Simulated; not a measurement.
# VO2 under changes of volume

One of the cells (10.308 Å³/atom); the others are scaled copies at fixed shape and fractional positions:

```
CELL_PARAMETERS angstrom
4.50720 0.00000 0.00000
0.00000 4.50720 0.00000
0.00000 0.00000 3.04445
ATOMIC_POSITIONS crystal
V 0.50000 0.50000 0.50000
V 0.00000 0.00000 0.00000
O 0.20036 0.79964 0.50000
O 0.79964 0.20036 0.50000
O 0.70036 0.70036 0.00000
O 0.29964 0.29964 0.00000
```

The cell is a database's computed one.

```yaml
Program: an electronic-structure code
Functional: LDA
Potentials_or_basis: JTH PAW LDA
Cutoff: 1380 eV
Density_cutoff: 6900 eV
k_mesh: 6 × 6 × 9
Occupations: fermi-dirac, width 0.05 eV
Spin: collinear spin, ferromagnetic start
Starting_moments: "[2.0, 2.0, 0.0, 0.0, 0.0, 0.0] μB"
```

```csv
volume (Å³/atom),energy over the lowest point (meV/atom),pressure (GPa),largest force (eV/Å)
9.689,0.00,-8.7,0.303
9.896,?,?,?
10.102,34.99,-18.0,0.318
10.308,60.78,-21.8,0.324
10.514,91.27,-25.3,0.330
10.720,125.92,-28.3,0.335
10.926,164.25,-31.0,0.340
```

Question: What does the run at 9.896 Å³/atom give?

Answer: Energy over the lowest point 14.50 meV/atom; pressure -13.6 GPa; largest force 0.310 eV/Å.

Worked out: A Birch-Murnaghan fit of order 3 (a polynomial in V^(-2/3)) to the other rows has no minimum within the range. It gives 14.52 meV/atom at 9.896 Å³/atom, against the run's 14.50, and -dE/dV = -13.7 GPa, against -13.6.

Energies are extrapolated to zero smearing.

Time and hardware: 7 timed runs behind this (LDA single point; inputs of 6 atoms) took 38 to 48 s of wall time each (median 39 s), on 2 threads of Arm Neoverse V1. Launch command: `dft run input.yaml --threads 2 --pin off --max-ram 5120MiB --backend cpu --events-out ev --progress --plain --runs-dir out`. The hosts were shared with other jobs. The program was a development build.
